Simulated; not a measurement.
# BaO: a listed cell, distorted in several ways

A set of self-consistent runs on BaO under random distortions, swapped elements, distortions that keep the symmetry, to map its energy surface near the listed cell.

Method: DFT PBEsol, scalar-relativistic, plane waves, PAW.

1 further run of the same task is left out (set aside as unsound or not needed).

### 1 The starting structure

The structure is cubic, space group Fm-3m (No. 225). The conventional cell has a = 5.500 Å, b = 5.500 Å, c = 5.500 Å, α = 90.00°, β = 90.00°, γ = 90.00°. Around Ba (site symmetry m-3m) lie 6 O at 2.75 Å. Around O (site symmetry m-3m) lie 6 Ba at 2.75 Å.

Coordinates:

```
Ba O
1.0
     0.00000    2.75000    2.75000
     2.75000    0.00000    2.75000
     2.75000    2.75000    0.00000
Ba O
1 1
Cartesian
  0.0000 0.0000 0.0000
  2.7500 2.7500 2.7500
```

The structure comes from the Crystallography Open Database.

### 2 One element swapped, cell strained: Ba → Sr, first probe

The change: Sr takes all sites of Ba, and lengths are scaled by 0.957 as a first guess of the size; strain xx, yy, zz, yz, xz, xy = +3.7, +3.7, +3.7, +0.0, +0.0, +0.0 %.

Contents of input.yaml:

```yaml
crystal:
  lattice:
    - [0.0, 2.7293089413, 2.7293089413]
    - [2.7293089413, 0.0, 2.7293089413]
    - [2.7293089413, 2.7293089413, 0.0]
  atoms:
    - { symbol: Sr, position: [0.0, 0.0, 0.0] }
    - { symbol: O, position: [0.5, 0.5, 0.5] }
basis:
  ecutwfc: 420
kpoints:
  mp_grid: { grid: [6, 6, 6] }
hamiltonian:
  xc: pbesol
scf:
  occupations: { method: gaussian, width: 0.1 }
output:
  forces: true
  stress: true
  eigenvalues: true
```

Launch:

```console
dft run input.yaml --threads 1 --pin off --max-ram 1331MiB --backend cpu --events-out ev --progress --plain --runs-dir out
```

Output, shortened:

```text
[...]
SCF converged after 6 iterations
Free energy (F): -4055.810100 eV
[...]
E sigma→0 (E₀):  -4055.810100 eV
Fermi energy:    7.343505 eV
[...]
--- Forces (eV/Å), atoms counted from 1 ---
  atom   1  Sr    -0.00000000     0.00000000     0.00000000
  atom   2  O      0.00000000     0.00000000     0.00000000
[...]
--- Stress (GPa, compression-positive) ---
      -11.635843       0.000000      -0.000000
       -0.000000     -11.635843       0.000000
       -0.000000      -0.000000     -11.635843
  P = ⅓ Tr σ = -11.6358 GPa (-116.358 kbar)
--- Band table (eV; the first three rows and the last of 16) ---
  k-point 0: bands = ["-26.8821", "-8.7779", "-8.6697", "-8.6697", "-8.6697", "5.9843", "5.9843", "5.9843", "8.6987", "11.7662", "11.7662", "11.7662"]
[...]
```

It took 1.6 s on 1 thread of an x86-64 CPU, shared host; peak memory 0.29 GiB.

### 3 Substitution of an element, cell strained: Ba → Sr

input.yaml, as its differences from that of step 2:

```diff
@@ -11,3 +11,3 @@
 kpoints:
-  mp_grid: { grid: [6, 6, 6] }
+  mp_grid: { grid: [8, 8, 8] }
 hamiltonian:
@@ -15,3 +15,3 @@
 scf:
-  occupations: { method: gaussian, width: 0.1 }
+  occupations: { method: gaussian, width: 0.02 }
 output:
@@ -20 +20,2 @@
   eigenvalues: true
+  populations: true
```

Launch:

```console
dft run input.yaml --threads 1 --pin off --max-ram 1331MiB --backend cpu --events-out ev --progress --plain --runs-dir out
```

Output, shortened:

```text
Warning: RAYON_NUM_THREADS=1 ignored (pool sized by the plan → 1); use --threads N
[...]
Pseudopotentials: kind: paw
Pseudopotential: Sr, paw, valence charge 10, recommended cutoff 420 eV (normal), Sr.paw
Pseudopotential: O, paw, valence charge 6, recommended cutoff 420 eV (normal), O.paw
Functional definition: PBEsol
[...]
Crystal: 2 atoms, lattice volume = 40.662 Å³
Basis set: ecut = 420 eV, 821 PW (Γ), exchange–correlation on 54×54×54 points (8 copies of the dense FFT grid, shifted against one another)
Bands: 12, of which v1, the nominal top of the filled ones, is band 8 counted from 1 (7 counted from 0)
Symmetry: 48 space group operations
Space group: Fm-3m (ITA 225), of the structure as read, at distance tolerance 3.4e-5 Å
k-points: 29 of 512
[...]
SCF iter   1: F=—  HF=-4055.825948 eV  |F-HF|=—  |Δ(HF+E_count)|=         —  Δρ=1.40e-2  dr2=8.02e-2  ethr=1.77e-3  ⟨swp⟩=8.9  Hψ=2734  notcnv=0
[...]
SCF iter   6: F=-4055.810241 eV  HF=-4055.810241 eV  |F-HF|=7.00e-11  |Δ(HF+E_count)|=   1.59e-8  Δρ=6.10e-7  dr2=4.84e-11  ethr=8.16e-11  ⟨swp⟩=3.0  Hψ=1347  notcnv=0
[...]
SCF converged after 6 iterations
Free energy (F): -4055.810241 eV
[...]
E sigma→0 (E₀):  -4055.810241 eV
Fermi energy:    7.341357 eV
[...]
--- Forces (eV/Å), atoms counted from 1 ---
  atom   1  Sr    -0.00000000    -0.00000000     0.00000000
  atom   2  O      0.00000000    -0.00000000    -0.00000000
[...]
--- Stress (GPa, compression-positive) ---
      -11.636058       0.000000       0.000000
       -0.000000     -11.636058      -0.000000
        0.000000      -0.000000     -11.636058
  P = ⅓ Tr σ = -11.6361 GPa (-116.361 kbar)
--- Band table (eV; the first three rows and the last of 29) ---
  k-point 0: bands = ["-26.8820", "-8.7783", "-8.6697", "-8.6697", "-8.6697", "5.9840", "5.9840", "5.9840", "8.6986", "11.7662", "11.7662", "11.7662"]
[...]
--- Löwdin populations: 2 sites ---
  site symbol       q [e]
     0     Sr      8.3844
     1      O      7.3001
  spilling = 0.019714 (of n_electrons = 16.000000)
```

It took 2.7 s on 1 thread of an x86-64 CPU, shared host; peak memory 0.31 GiB.

Site by site:

| atom | Löwdin electrons |
| --- | --- |
| Sr1 | 8.38 |
| O2 | 7.30 |

The Löwdin counts miss 0.32 of the 16 electrons, which the atomic orbitals do not span, so they are no charges.

### 4 Variant: mp_grid.grid [3, 3, 3], chi_scale 0.0, accuracy low

input.yaml, as its differences from that of step 3:

```diff
@@ -11,3 +11,3 @@
 kpoints:
-  mp_grid: { grid: [8, 8, 8] }
+  mp_grid: { grid: [3, 3, 3] }
 hamiltonian:
@@ -16,6 +16,7 @@
   occupations: { method: gaussian, width: 0.02 }
+  initial_density: { chi_scale: 0.0 }
 output:
   forces: true
+  eigenvalues: true
   stress: true
-  eigenvalues: true
-  populations: true
+accuracy: low
```

Launch:

```console
dft run input.yaml --threads 1 --pin off --max-ram 1331MiB --backend cpu --events-out ev --progress --plain --runs-dir out
```

Output, shortened:

```text
Warning: RAYON_NUM_THREADS=1 ignored (pool sized by the plan → 1); use --threads N
[...]
[... 4 set-up lines as earlier in the session ...]
[...]
Crystal: 2 atoms, lattice volume = 40.662 Å³
Basis set: ecut = 420 eV, 821 PW (Γ), exchange–correlation on 54×54×54 points (8 copies of the dense FFT grid, shifted against one another)
Bands: 12, of which v1, the nominal top of the filled ones, is band 8 counted from 1 (7 counted from 0)
[... 2 set-up lines as earlier in the session ...]
k-points: 4 of 27
[...]
SCF iter   1: F=—  HF=-4057.733407 eV  |F-HF|=—  |Δ(HF+E_count)|=         —  Δρ=1.17e-1  dr2=7.80e0  ethr=3.10e-3  ⟨swp⟩=9.0  Hψ=336  notcnv=0
[...]
SCF iter  10: F=-4055.788894 eV  HF=-4055.788894 eV  |F-HF|=1.29e-9  |Δ(HF+E_count)|=   2.16e-9  Δρ=1.78e-6  dr2=1.68e-9  ethr=7.64e-11  ⟨swp⟩=2.0  Hψ=159  notcnv=0
[...]
SCF converged after 10 iterations
Free energy (F): -4055.788894 eV
[...]
E sigma→0 (E₀):  -4055.788894 eV
Fermi energy:    7.362423 eV
[...]
--- Forces (eV/Å), atoms counted from 1 ---
  atom   1  Sr    -0.00000000     0.00000000    -0.00000000
  atom   2  O      0.00000000    -0.00000000     0.00000000
[...]
--- Stress (GPa, compression-positive) ---
      -11.568860      -0.000000       0.000000
        0.000000     -11.568860      -0.000000
        0.000000       0.000000     -11.568860
  P = ⅓ Tr σ = -11.5689 GPa (-115.689 kbar)
--- Band table (eV) ---
  k-point 0: bands = ["-26.8883", "-8.7431", "-8.6755", "-8.6755", "-8.6755", "6.0167", "6.0167", "6.0167", "8.7080", "11.7662", "11.7662", "11.7662"]
[...]
```

It took 1.3 s on 1 thread of an x86-64 CPU, shared host; peak memory 0.27 GiB.

| run | ending | energy change | pressure (GPa) | gap (eV) | force (eV/Å) | cycles | time |
| --- | --- | --- | --- | --- | --- | --- | --- |
| step 3 | converged | 0 | -11.6 | 2.71 | 0.00 | 6 | 2.7 s |
| variant | converged | +10.7 meV/atom | -11.6 | 2.69 | 0.00 | 10 | 1.3 s |

Changing the k-point mesh, start and accuracy level moves the energy by +10.7 meV/atom, and the gap on the mesh goes from 2.71 to 2.69 eV. A gap read on a mesh depends on which points the mesh holds, and a coarse mesh shifts the density too. Cost: 10 SCF cycles against 6, 1.3 s against 2.7 s. These settings are too coarse to quote as the system's properties.

### 5 A random distortion, cell strained

The change: strain xx, yy, zz, yz, xz, xy = +2.8, +2.5, +3.0, +0.2, +0.5, +0.0 %; atoms moved by 0.25 Å root mean square, at most 0.25 Å.

Contents of input.yaml:

```yaml
crystal:
  lattice:
    - [0.013145, 2.8225175, 2.8379175]
    - [2.84009, 0.003685, 2.8473775]
    - [2.825735, 2.8176225, 0.01804]
  atoms:
    - { symbol: Ba, position: [-0.02156, 0.0767309091, -0.0136181818] }
    - { symbol: O, position: [0.52156, 0.4232690909, 0.5136181818] }
basis:
  ecutwfc: 420
kpoints:
  mp_grid: { grid: [8, 8, 8] }
hamiltonian:
  xc: pbesol
scf:
  occupations: { method: gaussian, width: 0.02 }
output:
  forces: true
  stress: true
  eigenvalues: true
```

Launch:

```console
dft run input.yaml --threads 1 --pin off --max-ram 1331MiB --backend cpu --events-out ev --progress --plain --runs-dir out
```

Output, shortened:

```text
Warning: RAYON_NUM_THREADS=1 ignored (pool sized by the plan → 1); use --threads N
[...]
[... 1 set-up line as earlier in the session ...]
Pseudopotential: Ba, paw, valence charge 10, recommended cutoff 420 eV (normal), Ba.paw
[... 2 set-up lines as earlier in the session ...]
[...]
Crystal: 2 atoms, lattice volume = 45.140 Å³
Basis set: ecut = 420 eV, 893 PW (Γ), exchange–correlation on 54×54×54 points (8 copies of the dense FFT grid, shifted against one another)
Bands: 12, of which v1, the nominal top of the filled ones, is band 8 counted from 1 (7 counted from 0)
Symmetry: 1 space group operations
Space group: P1 (ITA 1), of the structure as read, at distance tolerance 3.6e-5 Å
k-points: 260 of 512 (time reversal used)
[...]
SCF iter   1: F=—  HF=-6425.993456 eV  |F-HF|=—  |Δ(HF+E_count)|=         —  Δρ=1.24e-2  dr2=6.85e-2  ethr=1.77e-3  ⟨swp⟩=9.0  Hψ=28262  notcnv=0
[...]
SCF iter   6: F=-6425.978741 eV  HF=-6425.978741 eV  |F-HF|=4.89e-10  |Δ(HF+E_count)|=   2.94e-8  Δρ=2.76e-6  dr2=3.00e-9  ethr=6.25e-10  ⟨swp⟩=6.1  Hψ=16640  notcnv=0
[...]
SCF converged after 6 iterations
Free energy (F): -6425.978741 eV
[...]
E sigma→0 (E₀):  -6425.978741 eV
Fermi energy:    9.049446 eV
[...]
--- Forces (eV/Å), atoms counted from 1 ---
  atom   1  Ba    -0.30660393     0.04292141    -0.17642557
  atom   2  O      0.30659963    -0.04292163     0.17642343
[...]
--- Stress (GPa, compression-positive) ---
       -1.100741       0.030609      -0.367200
        0.030609      -4.319968      -0.119674
       -0.367200      -0.119674      -2.382618
  P = ⅓ Tr σ = -2.6011 GPa (-26.011 kbar)
--- Band table (eV; the first three rows and the last of 260) ---
  k-point 0: bands = ["-18.0481", "-7.3841", "-2.6810", "-2.6458", "-2.5438", "6.7953", "6.8345", "6.9427", "10.6374", "12.5124", "12.7091", "13.1106"]
[...]
```

Wall time 28 s (1 thread of an x86-64 CPU, shared host); peak memory 0.48 GiB.

### 6 A distortion that keeps the symmetry

Against the listed cell: strain xx, yy, zz, yz, xz, xy = -0.8, -0.8, -0.8, +0.0, +0.0, +0.0 %.

Contents of input.yaml:

```yaml
crystal:
  lattice:
    - [0.0, 2.728715, 2.728715]
    - [2.728715, 0.0, 2.728715]
    - [2.728715, 2.728715, 0.0]
  atoms:
    - { symbol: Ba, position: [0.0, 0.0, 0.0] }
    - { symbol: O, position: [0.5, 0.5, 0.5] }
basis:
  ecutwfc: 420
kpoints:
  mp_grid: { grid: [8, 8, 8] }
hamiltonian:
  xc: pbesol
scf:
  occupations: { method: gaussian, width: 0.02 }
output:
  forces: true
  stress: true
  eigenvalues: true
```

Launch:

```console
dft run input.yaml --threads 1 --pin off --max-ram 1331MiB --backend cpu --events-out ev --progress --plain --runs-dir out
```

Output, shortened:

```text
Warning: RAYON_NUM_THREADS=1 ignored (pool sized by the plan → 1); use --threads N
[...]
[... 4 set-up lines as earlier in the session ...]
[...]
Crystal: 2 atoms, lattice volume = 40.635 Å³
Basis set: ecut = 420 eV, 821 PW (Γ), exchange–correlation on 54×54×54 points (8 copies of the dense FFT grid, shifted against one another)
Bands: 12, of which v1, the nominal top of the filled ones, is band 8 counted from 1 (7 counted from 0)
[... 2 set-up lines as earlier in the session ...]
k-points: 29 of 512
[...]
SCF iter   1: F=—  HF=-6426.102830 eV  |F-HF|=—  |Δ(HF+E_count)|=         —  Δρ=1.38e-2  dr2=7.69e-2  ethr=1.77e-3  ⟨swp⟩=8.7  Hψ=2931  notcnv=0
[...]
SCF iter   6: F=-6426.085518 eV  HF=-6426.085518 eV  |F-HF|=9.19e-11  |Δ(HF+E_count)|=   2.29e-8  Δρ=7.53e-7  dr2=1.71e-10  ethr=6.25e-10  ⟨swp⟩=5.3  Hψ=1705  notcnv=0
[...]
SCF converged after 6 iterations
Free energy (F): -6426.085518 eV
[...]
E sigma→0 (E₀):  -6426.085518 eV
Fermi energy:    9.930359 eV
[...]
--- Forces (eV/Å), atoms counted from 1 ---
  atom   1  Ba    -0.00000000     0.00000000     0.00000000
  atom   2  O      0.00000000    -0.00000000    -0.00000000
[...]
--- Stress (GPa, compression-positive) ---
        1.436747       0.000000       0.000000
        0.000000       1.436747       0.000000
        0.000000       0.000000       1.436747
  P = ⅓ Tr σ = 1.4367 GPa (14.367 kbar)
--- Band table (eV; the first three rows and the last of 29) ---
  k-point 0: bands = ["-16.7239", "-6.0243", "-1.1243", "-1.1243", "-1.1243", "8.4473", "8.4473", "8.4473", "12.6488", "13.7048", "13.7048", "13.7048"]
[...]
```

Run time: 2.9 s. Hardware: 1 thread of an x86-64 CPU, shared host; peak memory 0.32 GiB.

### 7 One element swapped, cell strained: Ba → Mg, first probe

What differs from the listed cell: Mg takes all sites of Ba, and lengths are scaled by 0.842 as a first guess of the size; strain xx, yy, zz, yz, xz, xy = +0.9, +0.9, +0.9, +0.0, +0.0, +0.0 %.

Contents of input.yaml:

```yaml
crystal:
  lattice:
    - [0.0, 2.3353704039, 2.3353704039]
    - [2.3353704039, 0.0, 2.3353704039]
    - [2.3353704039, 2.3353704039, 0.0]
  atoms:
    - { symbol: Mg, position: [0.0, 0.0, 0.0] }
    - { symbol: O, position: [0.5, 0.5, 0.5] }
basis:
  ecutwfc: 420
kpoints:
  mp_grid: { grid: [6, 6, 6] }
hamiltonian:
  xc: pbesol
scf:
  occupations: { method: gaussian, width: 0.1 }
output:
  forces: true
  stress: true
  eigenvalues: true
```

Launch:

```console
dft run input.yaml --threads 1 --pin off --max-ram 1331MiB --backend cpu --events-out ev --progress --plain --runs-dir out
```

Output, shortened:

```text
Warning: RAYON_NUM_THREADS=1 ignored (pool sized by the plan → 1); use --threads N
[...]
[... 1 set-up line as earlier in the session ...]
Pseudopotential: Mg, paw, valence charge 10, recommended cutoff 420 eV (normal), Mg.paw
[... 2 set-up lines as earlier in the session ...]
[...]
Crystal: 2 atoms, lattice volume = 25.474 Å³
Basis set: ecut = 420 eV, 531 PW (Γ), exchange–correlation on 48×48×48 points (8 copies of the dense FFT grid, shifted against one another)
Bands: 12, of which v1, the nominal top of the filled ones, is band 8 counted from 1 (7 counted from 0)
[... 1 set-up line as earlier in the session ...]
Space group: Fm-3m (ITA 225), of the structure as read, at distance tolerance 2.9e-5 Å
k-points: 16 of 216
[...]
SCF iter   1: F=—  HF=-2475.173213 eV  |F-HF|=—  |Δ(HF+E_count)|=         —  Δρ=1.23e-2  dr2=3.28e-2  ethr=1.77e-3  ⟨swp⟩=5.2  Hψ=1069  notcnv=0
[...]
SCF iter   6: F=-2475.163114 eV  HF=-2475.163114 eV  |F-HF|=9.87e-11  |Δ(HF+E_count)|=   3.69e-7  Δρ=1.74e-6  dr2=4.06e-10  ethr=6.25e-10  ⟨swp⟩=3.6  Hψ=692  notcnv=0
[...]
SCF converged after 6 iterations
Free energy (F): -2475.163114 eV
[...]
E sigma→0 (E₀):  -2475.163114 eV
Fermi energy:    5.833833 eV
[...]
--- Forces (eV/Å), atoms counted from 1 ---
  atom   1  Mg    -0.00000000    -0.00000000    -0.00000000
  atom   2  O      0.00000000     0.00000000    -0.00000000
[...]
--- Stress (GPa, compression-positive) ---
      -25.866019      -0.000000      -0.000000
       -0.000000     -25.866019      -0.000000
       -0.000000      -0.000000     -25.866019
  P = ⅓ Tr σ = -25.8660 GPa (-258.660 kbar)
--- Band table (eV; the first three rows and the last of 16) ---
  k-point 0: bands = ["-68.3311", "-35.2615", "-35.2615", "-35.2615", "-11.1563", "4.7323", "4.7323", "4.7323", "6.9304", "18.6548", "18.6548", "18.6548"]
[...]
```

Wall time 1.5 s (1 thread of an x86-64 CPU, shared host); peak memory 0.28 GiB.

### 8 Substitution of an element, cell strained: Ba → Mg

input.yaml, as its differences from that of step 7:

```diff
@@ -11,3 +11,3 @@
 kpoints:
-  mp_grid: { grid: [6, 6, 6] }
+  mp_grid: { grid: [10, 10, 10] }
 hamiltonian:
@@ -15,3 +15,3 @@
 scf:
-  occupations: { method: gaussian, width: 0.1 }
+  occupations: { method: gaussian, width: 0.02 }
 output:
```

Launch:

```console
dft run input.yaml --threads 1 --pin off --max-ram 1331MiB --backend cpu --events-out ev --progress --plain --runs-dir out
```

Output, shortened:

```text
Warning: RAYON_NUM_THREADS=1 ignored (pool sized by the plan → 1); use --threads N
[...]
[... 4 set-up lines as earlier in the session ...]
[...]
Crystal: 2 atoms, lattice volume = 25.474 Å³
Basis set: ecut = 420 eV, 531 PW (Γ), exchange–correlation on 48×48×48 points (8 copies of the dense FFT grid, shifted against one another)
Bands: 12, of which v1, the nominal top of the filled ones, is band 8 counted from 1 (7 counted from 0)
[... 2 set-up lines as earlier in the session ...]
k-points: 47 of 1000
[...]
SCF iter   1: F=—  HF=-2475.174229 eV  |F-HF|=—  |Δ(HF+E_count)|=         —  Δρ=1.24e-2  dr2=3.35e-2  ethr=1.77e-3  ⟨swp⟩=6.1  Hψ=3340  notcnv=0
[...]
SCF iter   6: F=-2475.163975 eV  HF=-2475.163975 eV  |F-HF|=1.35e-10  |Δ(HF+E_count)|=   3.62e-7  Δρ=1.43e-6  dr2=2.61e-10  ethr=6.25e-10  ⟨swp⟩=3.6  Hψ=2050  notcnv=0
[...]
SCF converged after 6 iterations
Free energy (F): -2475.163975 eV
[...]
E sigma→0 (E₀):  -2475.163975 eV
Fermi energy:    5.830388 eV
[...]
--- Forces (eV/Å), atoms counted from 1 ---
  atom   1  Mg    -0.00000000     0.00000000     0.00000000
  atom   2  O      0.00000000     0.00000000    -0.00000000
[...]
--- Stress (GPa, compression-positive) ---
      -25.852579       0.000000      -0.000000
        0.000000     -25.852579       0.000000
       -0.000000       0.000000     -25.852579
  P = ⅓ Tr σ = -25.8526 GPa (-258.526 kbar)
--- Band table (eV; the first three rows and the last of 47) ---
  k-point 0: bands = ["-68.3304", "-35.2608", "-35.2608", "-35.2608", "-11.1578", "4.7308", "4.7308", "4.7308", "6.9298", "18.6545", "18.6545", "18.6545"]
[...]
```

It took 2.4 s on 1 thread of an x86-64 CPU, shared host; peak memory 0.29 GiB.

### 9 All points side by side

```
step                                                case  energy (meV/atom)  pressure (GPa)  largest force (eV/Å)  gap on the mesh (eV)
   3  substitution of an element, cell strained: Ba → Sr                n/a           -11.6                  0.00                  2.71
   5                  a random distortion, cell strained               +0.0            -2.6                  0.36                  2.86
   6                a distortion that keeps the symmetry              -53.4             1.4                  0.00                  1.77
   8  substitution of an element, cell strained: Ba → Mg                n/a           -25.9                  0.00                  2.20
```

Energies are counted from step 5, with the smearing taken to zero. Other atoms or functionals have another zero of energy (n/a). 

Among the distorted cells of the listed formula and level the largest force, 0.36 eV/Å, comes in step 5, shared by 2 atoms. Among the distorted cells of the listed formula and level the gap runs from 1.77 eV to 2.86 eV.

These are semilocal Kohn-Sham gaps, which aren't the measured quantity. Such gaps usually fall short of the measured ones.
